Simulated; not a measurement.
## ZrZn (Pm-3m), a vibration from a frozen displacement

Method: DFT PBEsol, scalar-relativistic, plane waves, PAW. The runs took a 420 eV cutoff, a Γ-centred 14×14×14 mesh and Gaussian smearing (0.15 eV). No spin polarisation. Energies are free energies at this smearing, counted from the undisturbed cell; pressure is positive in compression.

Zero of the scan (as given, not relaxed at this level; it stands at -4.3 GPa, and it needn't be the usual structure):

```
Zr Zn
1.0
     3.33600    0.00000    0.00000
     0.00000    3.33600    0.00000
     0.00000    0.00000    3.33600
Zr Zn
1 1
Direct
  0.50000 0.50000 0.50000
  0.00000 0.00000 0.00000
```

Every Zn atom is moved by x along the Cartesian unit vector (-0.577, -0.577, -0.577); the cell and all other atoms stay fixed. The cell's volume is 37.13 Å³; the moved atoms weigh 65.380 u together and the others 91.224 u. Some rows repeat others by symmetry and weren't run.

| x (Å) | ΔE (meV/cell) | total force on the moved atoms along the move (eV/Å) | pressure (GPa) |
| --- | --- | --- | --- |
| -0.2000 | 79.87 | 0.8293 | -3.0949 |
| -0.1750 | 60.60 | 0.7131 | -3.3752 |
| -0.1500 | 44.17 | 0.6019 | -3.6168 |
| -0.1250 | 30.47 | 0.4950 | -3.8204 |
| -0.1000 | 19.39 | 0.3916 | -3.9863 |
| -0.0750 | 10.86 | 0.2913 | -4.1149 |
| -0.0500 | 4.81 | 0.1930 | -4.2066 |
| -0.0250 | 1.20 | 0.0961 | -4.2615 |
| 0.0000 | 0.00 | 0.0000 | -4.2797 |
| 0.0250 | 1.20 | -0.0961 | -4.2615 |
| 0.0500 | 4.81 | -0.1930 | -4.2066 |
| 0.0750 | 10.86 | -0.2913 | -4.1149 |
| 0.1000 | 19.39 | -0.3916 | -3.9863 |
| 0.1250 | 30.47 | -0.4950 | -3.8204 |
| 0.1500 | 44.17 | -0.6019 | -3.6168 |
| 0.1750 | 60.60 | -0.7131 | -3.3752 |
| 0.2000 | 79.87 | -0.8293 | -3.0949 |

Question: What frequency belongs to this motion?

Answer: The force constant is k = −dF/dx = 3.845 eV/Å², from the parabola through x = -0.0250, 0 and 0.0250. In every cell the moved atoms swing against the rest, so the mass is μ = m₁m₂/(m₁ + m₂) = 38.085 u, and ν̃ = 521.5 cm⁻¹ × √(|k|/μ) = 166 cm⁻¹, at this cell's pressure of -4.3 GPa. To first order in x, and within 1 %, the force on every atom lies along the move and, within each of the two groups, in proportion to the atom's mass, so this is itself a mode at the zone centre of this cell.

Question: How far does the harmonic law reach?

Answer: At x = -0.200 Å, kx²/2 = 76.90 meV against the computed 79.87 meV (+3.9 %): the well is still close to harmonic there.

Question: The pressure changes with x². What does that say about the frequency under compression?

Answer: With E = k(V)x²/2, k ∝ V^(−2γ) and x scaling with the cell as V^(1/3), P − P0 = −∂E/∂V = (2γ − 2/3) ΔE/V. At x = 0.0500 Å, V(P − P0) = 37.13 × 0.07311 / 160.2 eV = 16.94 meV and ΔE = 4.81 meV, so γ = 1/3 + V(P − P0)/(2ΔE) = 2.09. This is the Grüneisen parameter of the motion under uniform scaling of the cell: shrinking the cell evenly by 1 % in volume raises the frequency by about 2.09 %.

In a metal these slopes depend on the k mesh and the smearing.

Time and hardware: 9 of the runs behind this (PBEsol single point; inputs of 2 atoms) took 1.1 to 21 s of wall time each (median 15 s), on one thread of AMD EPYC 9R45 (Zen 5) or Arm Neoverse V2. Launch command: `dft run input.yaml --threads 1 --pin off --max-ram 2560MiB --backend cpu --events-out ev --progress --plain --runs-dir out`. The hosts were shared with other jobs. The program was a development build.
